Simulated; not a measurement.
## Point defect: Co on a Nb site in KNbO$_{3}$

Level of theory: DFT PBE, scalar-relativistic, plane waves, PAW. Settings: 420 eV cutoff, 2×2×2 k-mesh, Gaussian smearing of 0.01 eV, collinear spin.

Host crystal, relaxed:

```
CELL_PARAMETERS angstrom
3.99308 0.00000 0.00000
0.00000 3.99308 0.00000
0.00000 0.00000 4.22059
ATOMIC_POSITIONS crystal
K 0.50000 0.50000 0.50650
Nb 0.00000 0.00000 0.02429
O 0.50000 0.00000 0.97260
O 0.00000 0.50000 0.97260
O 0.00000 0.00000 0.45881
```

Supercell of 40 atoms, rows in host cell vectors: 0 0 -2; 2 0 -1; 0 -2 -1. Atoms relax at the host's cell, keeping the symmetry that the supercell leaves at the site. The cell is small, so energies carry finite-size errors of tenths of an eV. The host's Kohn–Sham gap is 1.59 eV. Atoms are taken from and returned to the elements' standard states.

Defect: Co on a Nb site at (0.000, 0.000, 0.024) of the host cell.

Q: What is the formation energy of the neutral defect?

A: 9.03 eV.

Q: Does the neutral defect carry a moment, and how do its surroundings relax?

A: It changes the cell's moment by 2.00 μB. The nearest neighbours before are 1 O at 1.83 Å, 4 O at 2.01 Å; after relaxation the atoms near the site are 1 O at 1.67 Å, 4 O at 1.98 Å, 1 O at 2.02 Å; the largest move is 0.32 Å.

Run times: 6 of the runs behind this needed 4.4 s to 8.7 min of wall time each (median 22 s), on 1 to 4 threads of Arm Neoverse V1 or Intel Xeon 6975P-C (Granite Rapids), where recorded. Among them: PBE single point, 4.4 s on 4 threads; PBE relaxation, 8.7 min on 4 threads. Each time covers all that its run computed. Some machines were shared, so the times are rough. The program was a development build.
